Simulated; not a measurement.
V on a Si site in SiC

Computed with DFT PBE, scalar-relativistic, plane waves, PAW. Run with 420 eV cutoff, 2×2×2 k-mesh, Gaussian smearing of 0.01 eV, collinear spin.

Host crystal, relaxed:

```xyz
8
Lattice="3.0941 0.0000 0.0000 -1.5471 2.6796 0.0000 0.0000 0.0000 10.1293" Properties=species:S:1:pos:R:3 pbc="T T T"
Si    1.5471    0.8932    9.4997
Si    0.0000    1.7864    4.4351
Si    0.0000    0.0000    6.9680
Si    0.0000    0.0000    1.9033
C     1.5471    0.8932    7.5951
C     0.0000    1.7864    2.5304
C     0.0000    0.0000    5.0692
C     0.0000    0.0000    0.0045
```

Supercell of 32 atoms, rows in host cell vectors: -2 0 0; 0 -2 0; 0 0 1. Atoms relax at the host's cell, keeping the symmetry that the supercell leaves at the site. The cell is small, so energies carry finite-size errors of tenths of an eV. The host's Kohn–Sham gap is 2.22 eV.

Starting moments were lost in some runs.

Defect: V on a Si site at (0.667, 0.333, 0.938) of the host cell, charge 0.

Give the relaxed supercell.

```
V Si C
1.0
    -6.18824    0.00000    0.00000
     3.09412   -5.35917    0.00000
     0.00000    0.00000   10.12934
V Si C
1 15 16
Direct
  0.16667 0.33333 0.93393
  0.16777 0.83389 0.93779
  0.66611 0.33223 0.93779
  0.66611 0.83389 0.93779
  0.33354 0.16646 0.43826
  0.33354 0.66708 0.43826
  0.83292 0.16646 0.43826
  0.83333 0.66667 0.43785
  0.50154 0.50077 0.68677
  0.50000 0.00000 0.68811
  0.99923 0.50077 0.68677
  0.99923 0.99846 0.68677
  0.50022 0.50011 0.18974
  0.50000 0.00000 0.18815
  0.99989 0.50011 0.18974
  0.99989 0.99978 0.18974
  0.16667 0.33333 0.74039
  0.16631 0.83315 0.74961
  0.66685 0.33369 0.74961
  0.66685 0.83315 0.74961
  0.33363 0.16637 0.25029
  0.33363 0.66726 0.25029
  0.83274 0.16637 0.25029
  0.83333 0.66667 0.25135
  0.99949 0.99898 0.49960
  0.99949 0.50051 0.49960
  0.50000 0.00000 0.50102
  0.50102 0.50051 0.49960
  0.99596 0.99193 0.00360
  0.99596 0.50404 0.00360
  0.50000 0.00000 0.00024
  0.50807 0.50404 0.00360
```
Around the defect: 4 C at 1.96 Å. The run ended with a moment of 1.00 μB, which may not be the ground spin state.

Wall-clock times with 32 atoms in the input, where recorded: PBE single point, 1.5 s on 4 threads of Intel Xeon at 2.6 GHz (Ice Lake); PBE relaxation, 29 s on 4 threads of Arm Neoverse V1. Launch command: `dft run input.yaml --threads 4 --pin off --max-ram 10240MiB --backend cpu --events-out ev --progress --plain --runs-dir out`. The times give a sense of scale, and aren't a controlled comparison. The machines were shared, so the times are rough. The program was a development build.
